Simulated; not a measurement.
**Cu3Pt: the effect of functional**

Cu3Pt:

```
Pt Cu
1.0
     3.68510    0.00000    0.00000
     0.00000    3.68510    0.00000
     0.00000    0.00000    3.68510
Pt Cu
1 3
Direct
  0.00000 0.00000 0.00000
  0.50000 0.50000 0.00000
  0.50000 0.00000 0.50000
  0.00000 0.50000 0.50000
```

The cell isn't the ideal one: volume scaled by 0.98.

Alike in all runs:

| Item | Value |
| --- | --- |
| Program | unnamed code |
| Task | single point |
| Potentials or basis | all-electron LAPW, scalar-relativistic |
| Cutoff | 275 eV (chosen from the basis error) |
| Basis error allowed | 0.002 eV/atom |
| k mesh | 7 × 7 × 7 |
| Occupations | fermi-dirac, width 0.05 eV |
| Spin | no spin polarisation |

```tsv
functional	pressure (GPa)
LDA	-8.7
PBEsol	-2.6
r2SCAN	?
```

What does the run with functional r2SCAN give?

Pressure 0.1 GPa.

Timing: 3 timed runs behind this (inputs of 4 atoms) took 18 to 24 s of wall time each, on 2 threads of Intel Xeon Platinum 8375C (Ice Lake). The hosts were shared with other jobs. The program was a development build.
